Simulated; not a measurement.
Runs of the program on SrCd. It takes space group Pm-3m (No. 221, cubic). Conventional cell: a = 4.003 Å, b = 4.003 Å, c = 4.003 Å, α = 90.00°, β = 90.00°, γ = 90.00°. Cd (site symmetry m-3m) has 8 Sr at 3.47 Å as nearest neighbours. Sr (site symmetry m-3m) has 8 Cd at 3.47 Å as nearest neighbours.

```csv
level,pressure (GPa),relaxed volume (Å³/atom)
BLYP,0.0,(b)
RPBE,0.0,(a)
LDA,0.0,30.00
revPBE,0.0,35.47
PBEsol,0.0,31.75
```

Alike in all rows: task relaxation of cell and atoms; potentials or basis all-electron LAPW, scalar-relativistic; no spin polarisation; cell relaxed; k mesh 7 × 7 × 7; smearing fermi-dirac 0.05 eV; basis error allowed 0.001 eV/atom.

Problem. Fill in the values left out.

Solution. (a) 36.02; (b) 35.73.

Runs at the PBE level aren't shown here.

Timing: 5 timed runs behind this (inputs of 2 atoms) needed 14 to 19 s of wall time each (median 18 s), on one thread of Arm Neoverse V1. The hosts were shared, so the times are rough. The program was a development build.
